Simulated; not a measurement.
## SrNbNO2 (P4/mmm)

These are results of DFT PBE, scalar-relativistic, plane waves, PAW, not measurements.

Plane waves to 420 eV, a k mesh through Γ of 10×10×10 on the computed 5-atom cell and Gaussian smearing (0.10 eV); no spin polarisation.

The structure is relaxed at this level of theory with its symmetry kept. Whether it is the stable form of this composition wasn't checked.

```
CELL_PARAMETERS angstrom
4.05390 0.00000 0.00000
0.00000 4.05390 0.00000
0.00000 0.00000 4.09189
ATOMIC_POSITIONS crystal
Sr 0.00000 0.00000 0.00000
Nb 0.50000 0.50000 0.50000
N 0.50000 0.50000 0.00000
O 0.50000 0.00000 0.50000
O 0.00000 0.50000 0.50000
```

Problem. Formation energy from the elements' standard states (uncorrected)?

Solution. -2.200 eV/atom.

Problem. Kohn–Sham band gap?

Solution. zero, with almost no states at the Fermi level.

Problem. Density of states at the Fermi level?

Solution. 0.00 states/eV per cell (so small that it hangs on the mesh: a semimetal, or crossings between mesh points).

Problem. Löwdin character within 0.5 eV of the Fermi level?

Solution. Nb 4d 45 %, N 2p 45 %.

Problem. Bader charges (e)?

Solution. Sr (1 in the cell) 1.57, Nb (1 in the cell) 2.57, N (1 in the cell) -1.56, O (2 in the cell) -1.29.

Cost: 1 run of about 1.3 core-minutes, on Arm Neoverse V1 (shared hosts).